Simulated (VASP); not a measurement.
# TePd (P6_3/mmc) in VASP: a series of runs, part 2 of 2

VASP 6.6.1. The steps go on from the part before.

## 3. Band structure, RPBE+ULG, spin-orbit coupling, no magnetisation

File POSCAR:

```
TePd
1.0
    4.1521000000      0.0000000000      0.0000000000
   -2.0760500000      3.5958240791      0.0000000000
    0.0000000000      0.0000000000      5.6719000000
Te Pd
2 2
Cartesian
    2.0760500002      1.1986080262      4.2539250000
   -0.0000000002      2.3972160529      1.4179750000
    0.0000000000      0.0000000000      2.8359500000
    0.0000000000      0.0000000000      0.0000000000
```

File INCAR.step1:

```
SYSTEM = TePd
  PREC = Accurate
  ENCUT = 450
  EDIFF = 1E-6
  ISMEAR = -1
  SIGMA = 0.05
  LREAL = .False.
  LASPH = .True.
  NELM = 100
  ALGO = Fast
  ISIF = 2
  LWAVE = .False.
  LCHARG = .True.
  LNONCOLLINEAR = .True.
  MAGMOM = 0 0 0 0 0 0 0 0 0 0 0 0
  LORBIT = 11
  LSORBIT = .True.
  GGA_COMPAT = .False.
  LMAXMIX = 4
  GGA = RP
  IVDW = 3
  NBANDS = 46
```

File KPOINTS.step1:

```
regular mesh
0
Gamma
  5 5 4
  0 0 0
```

File INCAR.step2:

```
SYSTEM = TePd
  PREC = Accurate
  ENCUT = 450
  EDIFF = 1E-6
  ISMEAR = 0
  SIGMA = 0.05
  LREAL = .False.
  LASPH = .True.
  NELM = 100
  ALGO = Fast
  ISIF = 2
  LWAVE = .False.
  LCHARG = .False.
  LNONCOLLINEAR = .True.
  MAGMOM = 0 0 0 0 0 0 0 0 0 0 0 0
  LORBIT = 11
  LSORBIT = .True.
  GGA_COMPAT = .False.
  LMAXMIX = 4
  GGA = RP
  IVDW = 3
  NBANDS = 46
  ICHARG = 11
```

File KPOINTS.step2:

```
path GMKGALHA,LM,KH
10
line-mode
reciprocal
 0.0000000000  0.0000000000  0.0000000000  G
 0.5000000000  0.0000000000  0.0000000000  M

 0.5000000000  0.0000000000  0.0000000000  M
 0.3333333333  0.3333333333  0.0000000000  K

 0.3333333333  0.3333333333  0.0000000000  K
 0.0000000000  0.0000000000  0.0000000000  G

 0.0000000000  0.0000000000  0.0000000000  G
 0.0000000000  0.0000000000  0.5000000000  A

 0.0000000000  0.0000000000  0.5000000000  A
 0.5000000000  0.0000000000  0.5000000000  L

 0.5000000000  0.0000000000  0.5000000000  L
 0.3333333333  0.3333333333  0.5000000000  H

 0.3333333333  0.3333333333  0.5000000000  H
 0.0000000000  0.0000000000  0.5000000000  A

 0.5000000000  0.0000000000  0.5000000000  L
 0.5000000000  0.0000000000  0.0000000000  M

 0.3333333333  0.3333333333  0.0000000000  K
 0.3333333333  0.3333333333  0.5000000000  H
```

Potentials or basis: VASP PAW PBE potentials, release 64 (Te, Pd).

The run is started by

```bash
$ cat potpaw_PBE.64/Te/POTCAR potpaw_PBE.64/Pd/POTCAR > POTCAR
$ cp INCAR.step1 INCAR
$ cp KPOINTS.step1 KPOINTS
$ mpirun -np 1 vasp_ncl > vasp.out
$ cp INCAR.step2 INCAR
$ cp KPOINTS.step2 KPOINTS
$ mpirun -np 1 vasp_ncl > vasp.out
```

OUTCAR:

```text
SYSTEM = TePd
   PREC = Accurate
   ENCUT = 450
   EDIFF = 1E-6
   ISMEAR = 0
   LREAL = .False.
   LASPH = .True.
   NELM = 100
   ISIF = 2
   LNONCOLLINEAR = .True.
   LORBIT = 11
   LSORBIT = .True.
   GGA = RP
   IVDW = 3
   ICHARG = 11
  IVDW =   3

 ion  position               nearest neighbor table
   1  0.667  0.333  0.750-   3 2.79   4 2.79   3 2.79   4 2.79   3 2.79   4 2.79
   2  0.333  0.667  0.250-   3 2.79   4 2.79   3 2.79   4 2.79   3 2.79   4 2.79
   3  0.000  0.000  0.500-   1 2.79   2 2.79   1 2.79   2 2.79   1 2.79   2 2.79   4 2.84   4 2.84

   4  0.000  0.000  0.000-   1 2.79   2 2.79   1 2.79   2 2.79   1 2.79   2 2.79   3 2.84   3 2.84

  LATTYP: Found a hexagonal cell.
 ALAT       =     4.1521000000
 C/A-ratio  =     1.3660316466

  Lattice vectors:

 A1 = (   4.1521000000,   0.0000000000,   0.0000000000)
 A2 = (  -2.0760500000,   3.5958240791,   0.0000000000)
 A3 = (   0.0000000000,   0.0000000000,   5.6719000000)

Analysis of symmetry for initial positions (statically):
=====================================================================
 Subroutine PRICEL returns:
 Original cell was already a primitive cell.

 Routine SETGRP: Setting up the symmetry group for a
 hexagonal supercell.

[... 1376 lines left out ...]
     0.0000000     0.0000000     0.0000000     0.0000000     0.0000000     0.0000000     0.0000000
     0.0000000     0.0000000     0.0000000     0.0000000     0.0000000     0.0000000     0.0000000
[... 49 lines left out ...]
 l=   2
     0.0000000    -0.0014784     0.0000000    -0.0014784    -0.0066118
    -0.0014784     0.0000000    -0.0040939    -0.0013021    -0.0014784
     0.0000000    -0.0040939     0.0000000    -0.0040939     0.0000000
    -0.0014784    -0.0013021    -0.0040939     0.0000000    -0.0014784
    -0.0066118    -0.0014784     0.0000000    -0.0014784     0.0000000
 l=   3
     0.0000000     0.0000000     0.0000000     0.0000000     0.0000000     0.0000000     0.0000000
     0.0000000     0.0000000     0.0000000     0.0000000     0.0000000     0.0000000     0.0000000
     0.0000000     0.0000000     0.0000000     0.0000000     0.0000000     0.0000000     0.0000000
     0.0000000     0.0000000     0.0000000     0.0000000     0.0000000     0.0000000     0.0000000
     0.0000000     0.0000000     0.0000000     0.0000000     0.0000000     0.0000000     0.0000000
     0.0000000     0.0000000     0.0000000     0.0000000     0.0000000     0.0000000     0.0000000
     0.0000000     0.0000000     0.0000000     0.0000000     0.0000000     0.0000000     0.0000000

 total charge

# of ion       s       p       d       tot
------------------------------------------
    1        1.393   1.859   0.080   3.332
    2        1.393   1.859   0.080   3.332
    3        0.427   0.454   8.605   9.486
    4        0.427   0.454   8.605   9.486
--------------------------------------------------
tot          3.639   4.627  17.371  25.637

 magnetization (x)

# of ion       s       p       d       tot
------------------------------------------
    1        0.000  -0.000   0.000  -0.000
    2        0.000   0.000   0.000   0.000
    3        0.000   0.000   0.000   0.000
    4       -0.000   0.000   0.000  -0.000
--------------------------------------------------
tot          0.000   0.000   0.000   0.000

 magnetization (y)

# of ion       s       p       d       tot
------------------------------------------
    1        0.000   0.000   0.000   0.000
    2        0.000   0.000   0.000   0.000
    3        0.000   0.000   0.000   0.000
    4       -0.000   0.000   0.000  -0.000
--------------------------------------------------
tot          0.000   0.000   0.000   0.000

 magnetization (z)

# of ion       s       p       d       tot
------------------------------------------
    1        0.000   0.000   0.000   0.000
    2        0.000   0.000   0.000   0.000
    3       -0.000   0.000  -0.000   0.000
    4        0.000   0.000  -0.000   0.000
--------------------------------------------------
tot         -0.000   0.000  -0.000   0.000
```

OUTCAR.step1:

```text
SYSTEM = TePd
   PREC = Accurate
   ENCUT = 450
   EDIFF = 1E-6
   ISMEAR = -1
   LREAL = .False.
   LASPH = .True.
   NELM = 100
   ISIF = 2
   LNONCOLLINEAR = .True.
   LORBIT = 11
   LSORBIT = .True.
   GGA = RP
   IVDW = 3
[... 1073 lines left out ...]
    2        0.000   0.000   0.000   0.000
    3       -0.000   0.000   0.000   0.000
    4       -0.000  -0.000   0.000  -0.000
--------------------------------------------------
tot         -0.000  -0.000   0.000   0.000

 magnetization (z)

# of ion       s       p       d       tot
------------------------------------------
    1        0.000   0.000   0.000   0.000
    2        0.000   0.000   0.000   0.000
    3       -0.000   0.000   0.000  -0.000
    4       -0.000   0.000   0.000  -0.000
--------------------------------------------------
tot         -0.000   0.000   0.000  -0.000
```

OSZICAR.step1:

```text
N       E                     dE             d eps       ncg     rms          rms(c)
DAV:   1     0.169438144490E+03    0.16944E+03   -0.12824E+04  1388   0.110E+03
DAV:   2    -0.809057864467E+01   -0.17753E+03   -0.16741E+03  1540   0.245E+02
DAV:   3    -0.163433741022E+02   -0.82528E+01   -0.80464E+01  1648   0.509E+01
DAV:   4    -0.164786781933E+02   -0.13530E+00   -0.13510E+00  1592   0.675E+00
DAV:   5    -0.164821183202E+02   -0.34401E-02   -0.34400E-02  1558   0.109E+00    0.151E+01
RMM:   6    -0.163721042066E+02    0.11001E+00   -0.18707E-01  1394   0.312E+00    0.904E+00
RMM:   7    -0.163395851328E+02    0.32519E-01   -0.91324E-02  1414   0.144E+00    0.372E+00
RMM:   8    -0.163344747427E+02    0.51104E-02   -0.34036E-02  1454   0.130E+00    0.501E-01
RMM:   9    -0.163341993993E+02    0.27534E-03   -0.42803E-03  1519   0.356E-01    0.296E-01
RMM:  10    -0.163340869938E+02    0.11241E-03   -0.18573E-03  1491   0.294E-01    0.507E-02
RMM:  11    -0.163340957021E+02   -0.87083E-05   -0.23715E-04  1636   0.966E-02    0.369E-02
RMM:  12    -0.163341133778E+02   -0.17676E-04   -0.35485E-05  1587   0.339E-02    0.182E-02
RMM:  13    -0.163341204401E+02   -0.70623E-05   -0.20553E-05  1601   0.250E-02    0.758E-03
RMM:  14    -0.163341215172E+02   -0.10771E-05   -0.43507E-06  1453   0.107E-02    0.465E-03
RMM:  15    -0.163341219988E+02   -0.48165E-06   -0.74587E-07  1040   0.492E-03
   1 F= -.16872204E+02 E0= -.16863462E+02  d E =-.174846E-01  mag=     0.0000    -0.0000     0.0000
```

What came out:

```yaml
Dispersion_energy_per_atom: -0.135 eV
```

Caveat: the log is that of the step along the path at fixed density, whose energy, stress, charges and moments have no meaning; the PAW data sets were made with another functional, which shifts forces and pressure a little.

## 4. Density of states, PBE+TS-HI, spin-orbit coupling, no magnetisation (volume scaled by 0.88)

File run.py:

```python
from ase.calculators.vasp import Vasp
from ase.dft.dos import DOS
from ase.io import read

atoms = read('TePd.cif', primitive_cell=True, subtrans_included=False)
calc = Vasp(
    directory='calc',
    xc='pbe',
    pp='PBE',
    setups='materialsproject',
    prec='Accurate',
    encut=520,
    ediff=1e-06,
    ismear=-1,
    sigma=0.02,
    lreal=False,
    lasph=True,
    nelm=80,
    algo='Normal',
    isif=2,
    lwave=False,
    lcharg=False,
    lorbit=10,
    lsorbit=True,
    gga_compat=False,
    lmaxmix=4,
    ivdw=21,
    kpts=[5, 5, 4],
    gamma=True,
    nbands=46,
)
atoms.calc = calc

print('energy (eV):', atoms.get_potential_energy())
print('free energy (eV):', atoms.get_potential_energy(force_consistent=True))
print('forces (eV/A):')
print(atoms.get_forces())
print('stress (eV/A^3, Voigt):', atoms.get_stress())
print('Fermi level (eV):', calc.get_fermi_level())
dos = DOS(calc, width=0.1, window=(-10, 10), npts=201)
print('E - E_F (eV), DOS (1/eV)')
for e, g in zip(dos.get_energies(), dos.get_dos()):
    print(f'{e:8.3f} {g:10.4f}')
```

File TePd.cif:

```cif
data_TePd
_cell_length_a 3.97889088
_cell_length_b 3.97889088
_cell_length_c 5.43529086
_cell_angle_alpha 90.00000000
_cell_angle_beta 90.00000000
_cell_angle_gamma 120.00000000
_space_group_name_H-M_alt 'P6_3/mmc'
_space_group_name_Hall '-P 6c 2c'
_space_group_IT_number 194
loop_
_space_group_symop_operation_xyz
'x,y,z'
'-x,-y,-z'
'x-y,x,z+1/2'
'-x+y,-x,-z+1/2'
'-y,x-y,z'
'y,-x+y,-z'
'-x,-y,z+1/2'
'x,y,-z+1/2'
'-x+y,-x,z'
'x-y,x,-z'
'y,-x+y,z+1/2'
'-y,x-y,-z+1/2'
'-y,-x,-z+1/2'
'y,x,z+1/2'
'-x,-x+y,-z'
'x,x-y,z'
'-x+y,y,-z+1/2'
'x-y,-y,z+1/2'
'y,x,-z'
'-y,-x,z'
'x,x-y,-z+1/2'
'-x,-x+y,z+1/2'
'x-y,-y,-z'
'-x+y,y,z'
loop_
_atom_site_label
_atom_site_type_symbol
_atom_site_symmetry_multiplicity
_atom_site_Wyckoff_symbol
_atom_site_fract_x
_atom_site_fract_y
_atom_site_fract_z
_atom_site_occupancy
Te1 Te 2 c 0.6666666667 0.3333333333 0.7500000000 1
Pd1 Pd 2 a 0.0000000000 0.0000000000 0.5000000000 1
```

The run is started by

```bash
$ python run.py
```

Hardware: 1 thread of Intel Xeon Platinum 8259CL at 2.50GHz (Skylake/Cascade Lake), shared host.

It converged, with:

```
Free energy                                           : -18.6873 eV
Pressure                                              : 22.3 GPa
Valence electrons inside the program's atomic spheres : Te 3.42; Pd 9.81
Hirshfeld charges                                     : Te +0.03; Pd -0.03 e
Dispersion energy per atom                            : -0.299 eV
```

Stress tensor (GPa, compression positive):
```
23.08  0.00  0.00
 0.00 23.08  0.00
 0.00  0.00 20.82
```

Caveat: the k mesh is coarse (spacing up to 0.36 Å⁻¹), so the values aren't converged.
